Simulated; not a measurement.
## HgF2: consecutive steps of a trajectory

Method: DFT PBE+D3(BJ), scalar-relativistic, plane waves, PAW. Settings: plane waves to 420 eV, k-mesh 2×2×2 (shifted by 0.5, 0.5, 0.5 steps), Fermi–Dirac smearing 0.02 eV. The mesh is coarse. Spin–orbit coupling is left out, which can shift energies with elements as heavy as these. No spin polarisation.

18 atoms, starting at 1.00 times the perfect crystal's volume (space group Fm-3m, the cell as given, not relaxed at this level); Nosé–Hoover thermostat at 200 K, fixed cell; 35 steps of 4 fs. The run is short and not equilibrated. The time step is on the long side.

Positions in Å, velocities in 0.01 Å/fs, forces in eV/Å; dE is the potential energy from the first frame shown.

```xyz
18
Lattice="5.5400 2.7700 -2.7700 2.7700 5.5400 2.7700 5.5400 -2.7700 2.7700" Properties=species:S:1:pos:R:3:v100:R:3:forces:R:3 pbc="T T T" time_fs=48.00 dE_eV=0.0000 T_K=116
Hg    5.5069    0.0343   -0.0577   -0.0604    0.0571   -0.0943    0.1603   -0.1730    0.2870
Hg    8.3497    2.8172    0.0515    0.0729    0.0674    0.0837   -0.0656   -0.3777   -0.3039
Hg    0.0195   -0.0379   -0.0304    0.0452   -0.0366   -0.0595    0.0167    0.5431    0.1277
Hg    2.7092    2.7835    0.0043   -0.1006    0.0579    0.0308    0.2471    0.0981   -0.0295
Hg    5.5826    5.5261    0.0601    0.0699   -0.0133    0.0968   -0.2552    0.1798   -0.3000
Hg    5.5250    2.7106    2.7345   -0.0231   -0.1004   -0.0700    0.0379    0.2839    0.2003
F     6.9794    1.3881    1.2794   -0.1730   -0.0587   -0.1893   -0.1886   -0.0302    0.2437
F     9.6944    4.1700    1.4157   -0.1446   -0.2192    0.5467    0.0695    0.0403    0.0752
F     6.9392    4.2023   -1.3463   -0.1716    0.0085    0.2420    0.0035   -0.1029   -0.0099
F     4.1712    4.0873    1.4015   -0.3624   -0.1098   -0.1585   -0.1239   -0.1774   -0.0030
F     4.1660    1.5266   -1.4232    0.0468   -0.1298   -0.1357   -0.1614   -0.2328    0.0748
F     7.0080    4.2189    4.1428    0.2846    0.0529    0.0944   -0.1518   -0.2285    0.0829
F     9.7707    4.0728    4.2066   -0.2932   -0.3342   -0.1751   -0.1733    0.1069   -0.0133
F     9.6811    1.4537    1.4669    0.3683    0.2186    0.1563    0.1003   -0.1027   -0.1106
F     6.8501    1.3368   -1.3896    0.0404    0.3462    0.0211    0.4069    0.2233   -0.1135
F     4.1506    1.3057    1.3851   -0.0540   -0.0013   -0.2971   -0.0472    0.3077   -0.0536
F     6.8849    4.1762    1.4190    0.2154    0.1958   -0.0707    0.0919   -0.1111    0.0246
F     6.8798    1.4731    4.1432    0.2012   -0.3084    0.0987    0.0329   -0.2469   -0.1788
18
Lattice="5.5400 2.7700 -2.7700 2.7700 5.5400 2.7700 5.5400 -2.7700 2.7700" Properties=species:S:1:pos:R:3:v100:R:3:forces:R:3 pbc="T T T" time_fs=52.00 dE_eV=0.0065 T_K=115
Hg    5.5045    0.0365   -0.0614   -0.0575    0.0543   -0.0896    0.1910   -0.1631    0.2842
Hg    8.3526    2.8198    0.0548    0.0725    0.0605    0.0784   -0.0425   -0.3921   -0.3182
Hg    0.0213   -0.0392   -0.0327    0.0457   -0.0263   -0.0572   -0.0042    0.5601    0.1620
Hg    2.7052    2.7858    0.0056   -0.0968    0.0596    0.0297    0.2287    0.0268   -0.1071
Hg    5.5853    5.5256    0.0638    0.0654   -0.0099    0.0919   -0.2719    0.1794   -0.2830
Hg    5.5241    2.7067    2.7318   -0.0226   -0.0956   -0.0663    0.0262    0.2902    0.2440
F     6.9717    1.3856    1.2728   -0.2090   -0.0642   -0.1361   -0.1508   -0.0190    0.2931
F     9.6889    4.1614    1.4379   -0.1269   -0.2042    0.5537    0.1158    0.1245   -0.0500
F     6.9323    4.2022   -1.3367   -0.1654   -0.0139    0.2369    0.0717   -0.1170   -0.0595
F     4.1561    4.0822    1.3951   -0.3808   -0.1514   -0.1549   -0.0274   -0.2214    0.0511
F     4.1672    1.5205   -1.4284    0.0105   -0.1720   -0.1186   -0.1974   -0.1707    0.1042
F     7.0188    4.2201    4.1469    0.2476    0.0042    0.1115   -0.2335   -0.2536    0.0777
F     9.7582    4.0598    4.1995   -0.3219   -0.3065   -0.1719   -0.0846    0.1912    0.0588
F     9.6963    1.4621    1.4727    0.3815    0.1937    0.1301   -0.0011   -0.1587   -0.1584
F     6.8533    1.3516   -1.3892    0.1280    0.3871   -0.0041    0.4490    0.1495   -0.1344
F     4.1482    1.3069    1.3730   -0.0644    0.0630   -0.3030   -0.0505    0.3224    0.0197
F     6.8940    4.1837    1.4163    0.2297    0.1670   -0.0615    0.0312   -0.1869    0.0713
F     6.8880    1.4598    4.1464    0.2012   -0.3526    0.0552   -0.0497   -0.1616   -0.2553
18
Lattice="5.5400 2.7700 -2.7700 2.7700 5.5400 2.7700 5.5400 -2.7700 2.7700" Properties=species:S:1:pos:R:3:v100:R:3:forces:R:3 pbc="T T T" time_fs=56.00 dE_eV=0.0222 T_K=110
Hg    5.5023    0.0386   -0.0649   -0.0541    0.0518   -0.0849    0.2211   -0.1462    0.2831
Hg    8.3555    2.8221    0.0578    0.0725    0.0534    0.0728   -0.0184   -0.4042   -0.3301
Hg    0.0231   -0.0400   -0.0349    0.0458   -0.0157   -0.0542   -0.0312    0.5618    0.1979
Hg    2.7014    2.7882    0.0067   -0.0934    0.0599    0.0272    0.2099   -0.0441   -0.1811
Hg    5.5879    5.5253    0.0674    0.0605   -0.0066    0.0875   -0.2884    0.1723   -0.2615
Hg    5.5232    2.7030    2.7292   -0.0224   -0.0908   -0.0618    0.0170    0.2978    0.2828
F     6.9627    1.3830    1.2685   -0.2377   -0.0676   -0.0742   -0.1122   -0.0086    0.3262
F     9.6843    4.1537    1.4600   -0.1010   -0.1731    0.5365    0.1485    0.1979   -0.1672
F     6.9260    4.2011   -1.3274   -0.1458   -0.0393    0.2226    0.1341   -0.1316   -0.1013
F     4.1407    4.0752    1.3891   -0.3799   -0.2001   -0.1408    0.0689   -0.2424    0.1000
F     4.1668    1.5129   -1.4327   -0.0314   -0.2021   -0.0964   -0.2149   -0.1091    0.1238
F     7.0278    4.2192    4.1517    0.1947   -0.0485    0.1277   -0.3068   -0.2635    0.0711
F     9.7449    4.0483    4.1928   -0.3332   -0.2627   -0.1553    0.0014    0.2641    0.1183
F     9.7116    1.4692    1.4773    0.3747    0.1581    0.0941   -0.0981   -0.2074   -0.2057
F     6.8603    1.3678   -1.3899    0.2228    0.4134   -0.0324    0.4688    0.0743   -0.1433
F     4.1454    1.3107    1.3609   -0.0753    0.1285   -0.2950   -0.0505    0.3142    0.0854
F     6.9033    4.1896    1.4141    0.2324    0.1238   -0.0436   -0.0244   -0.2510    0.1102
F     6.8959    1.4449    4.1476    0.1852   -0.3798   -0.0018   -0.1246   -0.0744   -0.3085
18
Lattice="5.5400 2.7700 -2.7700 2.7700 5.5400 2.7700 5.5400 -2.7700 2.7700" Properties=species:S:1:pos:R:3:v100:R:3:forces:R:3 pbc="T T T" time_fs=60.00 dE_eV=0.0424 T_K=103
Hg    5.5002    0.0407   -0.0682   -0.0500    0.0497   -0.0802    0.2481   -0.1235    0.2863
Hg    8.3584    2.8241    0.0606    0.0731    0.0460    0.0670    0.0052   -0.4144   -0.3394
Hg    0.0250   -0.0404   -0.0370    0.0453   -0.0051   -0.0506   -0.0623    0.5471    0.2336
Hg    2.6978    2.7906    0.0077   -0.0904    0.0590    0.0233    0.1914   -0.1134   -0.2513
Hg    5.5902    5.5251    0.0708    0.0554   -0.0035    0.0835   -0.3050    0.1564   -0.2395
Hg    5.5223    2.6994    2.7268   -0.0224   -0.0858   -0.0566    0.0099    0.3067    0.3172
F     6.9527    1.3802    1.2669   -0.2591   -0.0691   -0.0069   -0.0749   -0.0002    0.3398
F     9.6808    4.1476    1.4809   -0.0697   -0.1284    0.4969    0.1677    0.2568   -0.2712
F     6.9207    4.1990   -1.3189   -0.1146   -0.0679    0.2010    0.1857   -0.1439   -0.1319
F     4.1257    4.0662    1.3839   -0.3602   -0.2508   -0.1174    0.1606   -0.2361    0.1425
F     4.1647    1.5043   -1.4361   -0.0754   -0.2204   -0.0711   -0.2125   -0.0509    0.1328
F     7.0344    4.2162    4.1571    0.1278   -0.1022    0.1425   -0.3670   -0.2575    0.0613
F     9.7315    4.0388    4.1871   -0.3280   -0.2055   -0.1282    0.0815    0.3218    0.1623
F     9.7263    1.4747    1.4803    0.3495    0.1135    0.0488   -0.1845   -0.2446   -0.2470
F     6.8712    1.3847   -1.3918    0.3202    0.4250   -0.0618    0.4640    0.0007   -0.1411
F     4.1422    1.3171    1.3494   -0.0858    0.1905   -0.2748   -0.0455    0.2817    0.1398
F     6.9126    4.1936    1.4128    0.2247    0.0689   -0.0185   -0.0730   -0.2989    0.1394
F     6.9028    1.4294    4.1463    0.1549   -0.3898   -0.0674   -0.1892    0.0122   -0.3335
18
Lattice="5.5400 2.7700 -2.7700 2.7700 5.5400 2.7700 5.5400 -2.7700 2.7700" Properties=species:S:1:pos:R:3:v100:R:3:forces:R:3 pbc="T T T" time_fs=64.00 dE_eV=0.0622 T_K=96
Hg    5.4983    0.0426   -0.0713   -0.0456    0.0481   -0.0754    0.2695   -0.0972    0.2959
Hg    8.3613    2.8257    0.0631    0.0742    0.0384    0.0611    0.0271   -0.4231   -0.3462
Hg    0.0268   -0.0404   -0.0390    0.0443    0.0051   -0.0463   -0.0949    0.5162    0.2672
Hg    2.6942    2.7930    0.0086   -0.0878    0.0568    0.0180    0.1742   -0.1800   -0.3178
Hg    5.5923    5.5250    0.0741    0.0499   -0.0008    0.0799   -0.3221    0.1302   -0.2213
Hg    5.5214    2.6961    2.7247   -0.0225   -0.0807   -0.0508    0.0048    0.3172    0.3483
F     6.9420    1.3774    1.2680   -0.2737   -0.0694    0.0616   -0.0406    0.0048    0.3318
F     9.6787    4.1434    1.4997   -0.0355   -0.0729    0.4379    0.1749    0.2993   -0.3578
F     6.9168    4.1957   -1.3113   -0.0742   -0.0987    0.1744    0.2221   -0.1508   -0.1492
F     4.1119    4.0551    1.3797   -0.3227   -0.2981   -0.0860    0.2435   -0.2007    0.1777
F     4.1608    1.4952   -1.4384   -0.1174   -0.2277   -0.0449   -0.1911    0.0014    0.1314
F     7.0380    4.2111    4.1631    0.0498   -0.1537    0.1551   -0.4096   -0.2370    0.0473
F     9.7187    4.0318    4.1826   -0.3075   -0.1378   -0.0937    0.1526    0.3622    0.1892
F     9.7396    1.4783    1.4812    0.3083    0.0625   -0.0041   -0.2549   -0.2668   -0.2766
F     6.8859    1.4018   -1.3949    0.4153    0.4226   -0.0901    0.4339   -0.0687   -0.1302
F     4.1386    1.3259    1.3389   -0.0949    0.2443   -0.2450   -0.0342    0.2255    0.1804
F     6.9213    4.1951    1.4126    0.2080    0.0056    0.0117   -0.1134   -0.3276    0.1580
F     6.9083    1.4137    4.1422    0.1125   -0.3830   -0.1356   -0.2419    0.0952   -0.3282
18
Lattice="5.5400 2.7700 -2.7700 2.7700 5.5400 2.7700 5.5400 -2.7700 2.7700" Properties=species:S:1:pos:R:3:v100:R:3:forces:R:3 pbc="T T T" time_fs=68.00 dE_eV=0.0775 T_K=92
Hg    5.4965    0.0445   -0.0742   -0.0407    0.0470   -0.0704    0.2840   -0.0695    0.3125
Hg    8.3643    2.8271    0.0655    0.0758    0.0305    0.0551    0.0463   -0.4308   -0.3506
Hg    0.0285   -0.0400   -0.0407    0.0426    0.0147   -0.0413   -0.1259    0.4712    0.2968
Hg    2.6907    2.7952    0.0092   -0.0856    0.0533    0.0115    0.1595   -0.2424   -0.3797
Hg    5.5942    5.5250    0.0772    0.0441    0.0014    0.0766   -0.3400    0.0929   -0.2112
Hg    5.5205    2.6930    2.7228   -0.0227   -0.0754   -0.0443    0.0013    0.3290    0.3774
F     6.9308    1.3747    1.2718   -0.2819   -0.0691    0.1271   -0.0098    0.0052    0.3020
F     9.6780    4.1417    1.5159   -0.0004   -0.0101    0.3631    0.1723    0.3239   -0.4237
F     6.9147    4.1911   -1.3049   -0.0278   -0.1304    0.1456    0.2403   -0.1492   -0.1522
F     4.0999    4.0423    1.3770   -0.2695   -0.3360   -0.0479    0.3133   -0.1371    0.2044
F     4.1553    1.4861   -1.4397   -0.1539   -0.2255   -0.0196   -0.1531    0.0460    0.1209
F     7.0383    4.2039    4.1695   -0.0354   -0.2006    0.1646   -0.4307   -0.2049    0.0288
F     9.7069    4.0278    4.1796   -0.2737   -0.0631   -0.0550    0.2122    0.3848    0.1993
F     9.7510    1.4797    1.4799    0.2546    0.0081   -0.0620   -0.3055   -0.2719   -0.2898
F     6.9044    1.4185   -1.3990    0.5031    0.4069   -0.1160    0.3794   -0.1318   -0.1132
F     4.1346    1.3367    1.3298   -0.1012    0.2853   -0.2084   -0.0170    0.1482    0.2059
F     6.9292    4.1940    1.4137    0.1840   -0.0620    0.0449   -0.1449   -0.3353    0.1657
F     6.9118    1.3987    4.1354    0.0603   -0.3601   -0.2007   -0.2816    0.1715   -0.2934
18
Lattice="5.5400 2.7700 -2.7700 2.7700 5.5400 2.7700 5.5400 -2.7700 2.7700" Properties=species:S:1:pos:R:3:v100:R:3:forces:R:3 pbc="T T T" time_fs=72.00 dE_eV=0.0864 T_K=90
Hg    5.4950    0.0464   -0.0769   -0.0357    0.0465   -0.0650    0.2911   -0.0429    0.3355
Hg    8.3674    2.8282    0.0675    0.0777    0.0225    0.0489    0.0620   -0.4374   -0.3527
Hg    0.0302   -0.0393   -0.0423    0.0405    0.0235   -0.0359   -0.1523    0.4156    0.3208
Hg    2.6874    2.7972    0.0095   -0.0837    0.0488    0.0037    0.1489   -0.2987   -0.4352
Hg    5.5958    5.5251    0.0802    0.0378    0.0027    0.0735   -0.3585    0.0452   -0.2122
Hg    5.5196    2.6901    2.7211   -0.0229   -0.0698   -0.0373   -0.0012    0.3420    0.4056
F     6.9194    1.3719    1.2781   -0.2846   -0.0694    0.1852    0.0177    0.0005    0.2514
F     9.6787    4.1426    1.5288    0.0337    0.0567    0.2765    0.1618    0.3303   -0.4664
F     6.9146    4.1853   -1.2997    0.0208   -0.1612    0.1173    0.2386   -0.1368   -0.1418
F     4.0904    4.0282    1.3759   -0.2034   -0.3591   -0.0050    0.3654   -0.0488    0.2206
F     4.1485    1.4772   -1.4400   -0.1819   -0.2152    0.0031   -0.1024    0.0814    0.1035
F     7.0352    4.1950    4.1763   -0.1236   -0.2409    0.1702   -0.4276   -0.1648    0.0065
F     9.6968    4.0268    4.1782   -0.2290    0.0153   -0.0156    0.2578    0.3899    0.1935
F     9.7600    1.4790    1.4763    0.1923   -0.0461   -0.1214   -0.3343   -0.2595   -0.2834
F     6.9262    1.4343   -1.4042    0.5788    0.3793   -0.1385    0.3023   -0.1863   -0.0927
F     4.1305    1.3488    1.3222   -0.1037    0.3095   -0.1678    0.0047    0.0545    0.2159
F     6.9360    4.1902    1.4162    0.1544   -0.1299    0.0790   -0.1668   -0.3214    0.1629
F     6.9131    1.3849    4.1262    0.0009   -0.3227   -0.2568   -0.3072    0.2373   -0.2320
```

Task: What is the next frame?

Result:
```xyz
18
Lattice="5.5400 2.7700 -2.7700 2.7700 5.5400 2.7700 5.5400 -2.7700 2.7700" Properties=species:S:1:pos:R:3:v100:R:3:forces:R:3 pbc="T T T" time_fs=76.00 dE_eV=0.0893 T_K=91
Hg    5.4937    0.0482   -0.0794   -0.0305    0.0465   -0.0590    0.2914   -0.0198    0.3627
Hg    8.3706    2.8289    0.0694    0.0800    0.0143    0.0427    0.0737   -0.4429   -0.3522
Hg    0.0318   -0.0381   -0.0436    0.0379    0.0313   -0.0299   -0.1718    0.3542    0.3378
Hg    2.6840    2.7991    0.0095   -0.0819    0.0431   -0.0051    0.1441   -0.3459   -0.4804
Hg    5.5972    5.5252    0.0831    0.0312    0.0031    0.0702   -0.3773   -0.0107   -0.2252
Hg    5.5186    2.6874    2.7198   -0.0233   -0.0639   -0.0296   -0.0028    0.3560    0.4333
F     6.9080    1.3691    1.2866   -0.2821   -0.0712    0.2319    0.0427   -0.0094    0.1825
F     9.6807    4.1463    1.5380    0.0655    0.1237    0.1829    0.1449    0.3187   -0.4847
F     6.9164    4.1782   -1.2955    0.0677   -0.1888    0.0921    0.2172   -0.1126   -0.1200
F     4.0837    4.0136    1.3766   -0.1282   -0.3628    0.0403    0.3956    0.0580    0.2237
F     4.1408    1.4689   -1.4394   -0.1991   -0.1988    0.0220   -0.0433    0.1066    0.0813
F     7.0285    4.1846    4.1831   -0.2096   -0.2732    0.1712   -0.3984   -0.1210   -0.0177
F     9.6886    4.0290    4.1783   -0.1763    0.0941    0.0218    0.2873    0.3785    0.1740
F     9.7663    1.4761    1.4702    0.1257   -0.0968   -0.1781   -0.3416   -0.2310   -0.2565
F     6.9507    1.4488   -1.4101    0.6382    0.3417   -0.1570    0.2054   -0.2302   -0.0710
F     4.1263    1.3614    1.3163   -0.1017    0.3140   -0.1263    0.0284   -0.0495    0.2111
F     6.9416    4.1836    1.4200    0.1211   -0.1938    0.1120   -0.1786   -0.2870    0.1505
F     6.9119    1.3729    4.1149   -0.0629   -0.2732   -0.2991   -0.3171    0.2880   -0.1489
```

Wall times with 18 atoms in the input: PBE+D3(BJ) single point, 2.4 s; PBE+D3(BJ) dynamics run, 57 s. They ran on 4 threads (processor not recorded). Launch command: `dft run input.yaml --threads 4 --pin off --max-ram 5120MiB --backend cpu --events-out ev --progress --plain --runs-dir out`. This isn't a like-for-like benchmark. The program was a development build.
